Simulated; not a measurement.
# BaZnCO₃F₂: a run for the field gradients

```yaml
crystal:
  lattice:
    - [4.9201538465, 0.0, 0.0]
    - [-2.4600769232, 4.2609782216, 0.0]
    - [0.0, 0.0, 10.133644]
  atoms:
    - { symbol: Ba, position: [0.0, 0.0, 0.0] }
    - { symbol: Ba, position: [0.0, 0.0, 0.5] }
    - { symbol: Zn, position: [0.3333333333, 0.6666666667, 0.25] }
    - { symbol: Zn, position: [0.6666666667, 0.3333333333, 0.75] }
    - { symbol: C, position: [0.6666666667, 0.3333333333, 0.25] }
    - { symbol: C, position: [0.3333333333, 0.6666666667, 0.75] }
    - { symbol: O, position: [0.620709, 0.72384, 0.75] }
    - { symbol: O, position: [0.896869, 0.620709, 0.25] }
    - { symbol: O, position: [0.103131, 0.379291, 0.75] }
    - { symbol: O, position: [0.379291, 0.27616, 0.25] }
    - { symbol: O, position: [0.27616, 0.896869, 0.75] }
    - { symbol: O, position: [0.72384, 0.103131, 0.25] }
    - { symbol: F, position: [0.6666666667, 0.3333333333, 0.952085] }
    - { symbol: F, position: [0.3333333333, 0.6666666667, 0.452085] }
    - { symbol: F, position: [0.6666666667, 0.3333333333, 0.547915] }
    - { symbol: F, position: [0.3333333333, 0.6666666667, 0.047915] }
kpoints:
  mp_grid: { grid: [5, 5, 3] }
scf:
  occupations: { method: fermi_dirac, width: 0.02 }
  max_iter: 75
hamiltonian:
  xc: pbe
  pseudopotentials: { kind: paw, frozen_core: stored }
output:
  forces: true
  stress: true
  populations: true
  efg: { quadrupole_moments_barn: { Ba: 0.236, Zn: 0.122, O: -0.02558 } }
basis:
  ecutwfc: "400 K"
```

```sh
dft run input.yaml --threads 1 --pin off --max-ram 3072MiB --backend cpu --events-out ev --progress --plain --runs-dir out
```

**Question.** Does this calculation finish, and if not, why?

**Answer.** The input was rejected before any iteration. The input holds a cutoff in the wrong unit. The program says:

```
Error: inconsistent input (basis.ecutwfc, kpoints): the smallest per-k basis holds n_pw = 0 plane waves (k-point 1, counted from 0 among those solved) but the deck needs at least 59 band(s) per channel, and no run solves more bands than the smallest per-k basis has plane waves; raise basis.ecutwfc until the smallest per-k basis, which caps the automatic band count, holds at least 59 plane waves
```

Against a sound input the change was `basis.ecutwfc`: not typed → 400 K; `scf.max_iter`: not typed → 75.

With the sound settings the run converges and gives V_zz (10²¹ V/m²) Ba 4.48 (η 0.00), Zn -1.63 (η 0.00), C 2.48 (η 0.00), O 11.90 (η 0.53), F 4.93 (η 0.00). Without spin–orbit coupling (the program notes it for Ba) the gradients can shift by some per cent, and by up to a factor of two, as the program warns.
